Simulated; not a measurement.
# ZrIr: response to uniaxial strain along c

The task here is to estimate one member of a computed series from the others.

Method: DFT PBE, scalar-relativistic, plane waves, PAW.

2 further runs of the same task are left out: 2 set aside as unsound or not needed.

### Starting point

Symmetry: Pm-3m, No. 221, cubic system. The conventional cell has a = 3.305 Å, b = 3.305 Å, c = 3.305 Å, α = 90.00°, β = 90.00°, γ = 90.00°. Around Zr (site symmetry m-3m) lie 8 Ir at 2.86 Å. Ir (site symmetry m-3m) is surrounded by 8 Zr at 2.86 Å.

Structure file:

```cif
data_structure
_symmetry_space_group_name_H-M 'Pm-3m'
_symmetry_Int_Tables_number 221
_cell_length_a 3.3045
_cell_length_b 3.3045
_cell_length_c 3.3045
_cell_angle_alpha 90.000
_cell_angle_beta 90.000
_cell_angle_gamma 90.000
_cell_volume 36.08
loop_
_atom_site_label
_atom_site_type_symbol
_atom_site_symmetry_multiplicity
_atom_site_Wyckoff_symbol
_atom_site_fract_x
_atom_site_fract_y
_atom_site_fract_z
_atom_site_occupancy
Zr1 Zr 1 b 0.50000 0.50000 0.50000 1
Ir1 Ir 1 a 0.00000 0.00000 0.00000 1
```

This cell was relaxed beforehand with the same method: volume 18.04 Å³/atom, gap on the mesh none (metal).

The unstrained cell comes from an earlier run at this level (2 atoms, E(σ→0) -16120.7099 eV, gap none (metal)).

The first run:

input.yaml

```yaml
crystal:
  lattice:
    - [3.3210254163, 0.0, 0.0]
    - [0.0, 3.3210254163, 0.0]
    - [0.0, 0.0, 3.2384128438]
  atoms:
    - { symbol: Zr, position: [0.5, 0.5, 0.5] }
    - { symbol: Ir, position: [0.0, 0.0, 0.0] }
basis:
  ecutwfc: 420
kpoints:
  mp_grid: { grid: [12, 12, 12] }
hamiltonian:
  xc: pbe
scf:
  occupations: { method: gaussian, width: 0.1 }
output:
  forces: true
  stress: true
  eigenvalues: true
relax:
  adjacent_minimum: "off"
  f_tol: 0.008
  max_steps: 40
  cell: { stress_tol: 0.05, fix: [c, angles] }
```

Among the steps run: Strain -2.0 %; The cell strained by +2.0 %; Strain -4.0 %; At +4.0 %; The cell strained by -6.0 %; At +6.0 %.

One of the session's tables, all rows but one given; the rest of the session is left out.

It belongs to the step «Energy and stress against strain (a metal throughout)». Lengths are those of the vectors of the cell that was run; stresses in GPa:

```
strain (%)  ΔE (meV/atom)  a (Å)  b (Å)  c (Å)
      -6.0          -13.9  3.411  3.411  3.106
      -4.0           -4.8  3.385  3.385  3.172
      -2.0              ?      ?      ?      ?
      +0.0            0.0  3.305  3.305  3.305
      +2.0           -2.3  3.268  3.268  3.371
      +4.0           -4.9  3.238  3.238  3.437
      +6.0           -3.8  3.206  3.206  3.503
```

**Question.** Estimate the row for strain (%) = -2.0.

Worked estimate for «ΔE (meV/atom)». A straight line through the neighbours (-4.0, -4.8) and (0.0, 0.0) gives -4.8 + (0.0 + 4.8) × (-2.0 + 4.0) / (0.0 + 4.0) = -2.4; a parabola fitted to 4 rows on both sides gives -0.5.

The run gave: ΔE (meV/atom): -0.3; a (Å): 3.339; b (Å): 3.339; c (Å): 3.238. In «ΔE (meV/atom)» the line misses by -2.1 and the parabola by -0.2.

ΔE is over the unstrained cell. Stress in GPa, positive in compression, on the Cartesian axes of the input. 

Wall time of the runs with 2 atoms in the input: PBE single point, 2.1 s; PBE cell relaxation (7 runs), 13 to 32 s each. They ran on one thread of Arm Neoverse V2 (where recorded). The times give a sense of scale, and aren't a controlled comparison. Some hosts were shared, and the program was a development build.
